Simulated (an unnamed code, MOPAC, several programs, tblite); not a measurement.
Energy against volume for LiNbO2 (P6_3/mmc) from a database of computed structures, at fixed shape and fractional coordinates, computed by several methods (PBE and r2SCAN, where shown, with plane waves in the unnamed code); the cell shown is that of r2SCAN. With free coordinates or axes held, a curve is too stiff, and on another method's shape its minimum isn't the method's own volume. It is hexagonal, P6_3/mmc (No. 194); conventional cell a = 2.903 Å, c = 10.435 Å, 9.52 Å³ an atom. Li has 6 O at 2.11 Å; Nb has 6 O at 2.14 Å and 6 Nb at 2.90 Å; O has 3 Li at 2.11 Å and 3 Nb at 2.14 Å. Spin-unpolarised throughout; all numbers are computed. Energies count from each curve's lowest point; fits are third-order Birch-Murnaghan.

Space group P6_3/mmc (No. 194). a = 2.903 Å, b = 2.903 Å, c = 10.435 Å, α = 90.00°, β = 90.00°, γ = 120.00°
```
atom  site  symmetry       x       y       z
  Li    2a      -3m.  0.0000  0.0000  0.0000
  Nb    2d      -6m2  0.3333  0.6667  0.7500
   O    4f       3m.  0.3333  0.6667  0.1232
```

PM7 (MOPAC), on the shape of the cell shown, as a cluster of 128 atoms at the zone centre:
```tsv
V (Å³/atom)	E (meV/atom)
8.379	1053.50
8.950	543.17
9.522	229.66
10.093	63.15
10.664	0.00
```
The lowest point is an end point, so the minimum isn't bracketed.

Question: PBE, on the shape of its own relaxed cell, gives
```
V (Å³/atom)  E (meV/atom)
      9.139         26.13
      9.431          6.16
      9.722          0.00
     10.014          5.51
     10.306         20.99
```
What equilibrium volume and bulk modulus follow?

Answer: V₀ = 9.72 Å³ an atom and B₀ = 214 GPa.

Question: r2SCAN, on the shape of its own relaxed cell, gives
```csv
V (Å³/atom),E (meV/atom)
8.950,27.80
9.236,6.58
9.522,0.00
9.807,5.89
10.093,22.42
```
What equilibrium volume and bulk modulus follow?

Answer: V₀ = 9.52 Å³ an atom and B₀ = 233 GPa.

GFN1-xTB (tblite), on the shape of the cell shown, as a cluster of 128 atoms at the zone centre:
```tsv
V (Å³/atom)	E (meV/atom)
8.379	0.00
8.950	100.42
9.522	189.57
10.093	273.52
10.664	354.54
```
This method gives a far smaller gap than DFT, or none.
The lowest point is an end point, so the minimum isn't bracketed.

light PBE (260 eV, its own mesh), on the shape of the cell shown:
```tsv
V (Å³/atom)	E (meV/atom)
8.760	50.52
9.141	5.89
9.522	0.00
9.902	5.33
10.283	20.89
10.664	66.35
```
The points scatter about a smooth fit, as a low cutoff and a light mesh can make them, so no fit is quoted.

Spin-orbit coupling is left out.

Wall times, where recorded: PBE single point in the unnamed code (11 runs, 8 atoms), 0.6 to 1.5 s each on 2 threads; r2SCAN single point in the unnamed code (5 runs, 8 atoms), 3.6 to 3.9 s each on 2 threads. They ran on Arm Neoverse V2. The hosts were shared, and the unnamed code was a development build.
